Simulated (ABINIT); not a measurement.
The system is LiPb.

```
Pb Li
1.0
     3.52200    0.00000    0.00000
     0.00000    3.52200    0.00000
     0.00000    0.00000    3.52200
Pb Li
1 1
Cartesian
  0.0000 0.0000 0.0000
  1.7610 1.7610 1.7610
```

```yaml
Program: ABINIT 10.8.3 (patched build)
Task: single point
Functional: PBE
Potentials_or_basis: JTH PAW PBE v2.0
Cutoff: 599 eV
k_mesh: 8 × 8 × 8
Occupations: fermi-dirac, width 0.05 eV
Spin: no spin polarisation
```

On this cell: pressure 1.4 GPa; largest force zero by symmetry; band gap on the k mesh none (metal or under the smearing width).

The same run follows on a disturbed copy (atoms moved at random, drawn with an rms of 0.05 Å):

```
Pb Li
1.0
     3.52200    0.00000    0.00000
     0.00000    3.52200    0.00000
     0.00000    0.00000    3.52200
Pb Li
1 1
Direct
  0.00971 0.01356 0.99356
  0.51584 0.51911 0.50986
```

What does the disturbed cell give?

The energy (extrapolated to zero smearing) moves by +1.7 meV/atom; pressure 1.5 GPa; largest force 0.103 eV/Å; band gap on the k mesh none (metal or under the smearing width).

Forces in eV/Å, atoms in the order of the input:
```
Pb   0.035  0.032  0.092
Li  -0.035 -0.032 -0.092
```

Time and hardware: of two timed runs behind this (PBE single point; inputs of 2 atoms), the shorter needed 18 s of wall time and the longer 2 min, on one thread of Arm Neoverse V2. Launch command: `abinit run.abi > log 2>&1`. The hosts were shared with other jobs, which can slow a run.
